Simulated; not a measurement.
MnI2:

```
CELL_PARAMETERS angstrom
4.16000 0.00000 0.00000
-2.08000 3.60267 0.00000
0.00000 0.00000 6.82000
ATOMIC_POSITIONS crystal
I 0.66667 0.33333 0.75000
I 0.33333 0.66667 0.25000
Mn 0.00000 0.00000 0.00000
```

Base run:

```yaml
Program: an electronic-structure code
Functional: PBEsol
Potentials_or_basis: all-electron LAPW, scalar-relativistic
Cutoff: 190 eV (chosen from the basis error)
Basis_error_allowed: 0.002 eV/atom
k_mesh: 7 × 7 × 4
Occupations: fermi-dirac, width 0.05 eV
Spin: collinear spin, ferromagnetic start
Starting_moments: "[0.0, 0.0, 4.0] μB"
```

Its results: band gap on the k mesh 1.12 eV, indirect (least direct gap 1.26 eV); pressure -2.5 GPa; net moment 5.00 μB per cell; site moments I +0.12; Mn +4.57 μB; largest force 0.532 eV/Å.

Question: The run is repeated on the same cell with these changes: hubbard terms from none to Mn d U = 2 eV. What comes out?

Answer: Band gap on the k mesh 1.97 eV, indirect (least direct gap 2.12 eV); pressure -1.8 GPa; net moment 5.00 μB per cell; site moments I +0.08; Mn +4.66 μB; largest force 0.420 eV/Å.

The U term pushes filled and empty states of the shell apart.

Caveats: spin-orbit coupling is left out, which moves the levels of the heavy elements; an odd mesh through Γ misses points on the zone boundary, where band edges often lie; the cell's inner coordinates are idealised or old, which leaves forces on the atoms; this functional lacks dispersion, which binds the layers, so the pressure and a relaxed spacing across them are unreliable; the density of states is complete only up to the lowest level of the last band computed; the magnetic state may not be the lowest (some runs); U is the effective U less J, on atomic orbitals that reach past the spheres (some runs).

Of two timed runs behind this (inputs of 3 atoms), the shorter needed 12 s of wall time and the longer 15 s, on 4 threads of Intel Xeon Platinum 8259CL (Skylake/Cascade Lake). Launch command: `dft run input.yaml --threads 4 --pin off --max-ram 12288MiB --backend cpu --events-out ev --progress --plain --runs-dir out`. The hosts were shared with other jobs. The program was a development build.
